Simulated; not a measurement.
# BiRh: pressure against volume

BiRh, P6_3/mmc, a = 4.111 Å, c = 5.636 Å. The structure is a COD entry; whether it is the stable form wasn't checked. The program: PBEsol, PAW, 420 eV, Γ-centred 12×12×8 mesh on 4 atoms, Gaussian smearing 0.10 eV; no spin polarisation. Shape and atoms are relaxed at each volume; pressure is positive in compression.

| V (Å³/atom) | P (GPa) |
| --- | --- |
| 19.385 | 9.58 |
| 20.003 | 4.35 |
| 20.622 | -0.01 |
| 21.241 | ? |
| 21.859 | -6.62 |

Problem. Take V0 = 20.622 Å³/atom, count pressures from its P0 = -0.01 GPa, fit the third-order Birch–Murnaghan form to the other rows, and predict the missing pressure.

Solution. With the Eulerian strain f = ½[(V0/V)^(2/3) − 1] and y = (P − P0)/[3f(1 + 2f)^(5/2)], the form is the line y = B0 + 1.5 B0 (B0′ − 4) f. Rows (f, y): 0.02105, 137.0; 0.01026, 134.6; -0.01905, 127.5. Means f = 0.004087, y = 133.03; Σ(Δf)² = 0.0008612, ΣΔfΔy = 0.2050; the slope is their ratio. y = 132.1 + 238.0 f GPa, so B0 = 132.1 GPa and B0′ = 4 + 2 × (238.0)/(3 × 132.1) = 5.20. At V = 21.241, f = -0.00976, y = 129.78 and P = -3.63 GPa. The run gave -3.63 GPa, the same to the digits shown.

Spin–orbit coupling is left out, which can shift energies with elements as heavy as these.

Wall time of the runs with 4 atoms in the input, where recorded: PBEsol fixed-volume relaxation (4 runs), 50 to 64 s each; PBEsol cell relaxation, 72 s. They ran on one thread of Arm Neoverse V1. The times give a sense of scale, and aren't a controlled comparison. The hosts were shared, so the times are rough. The program was a development build.
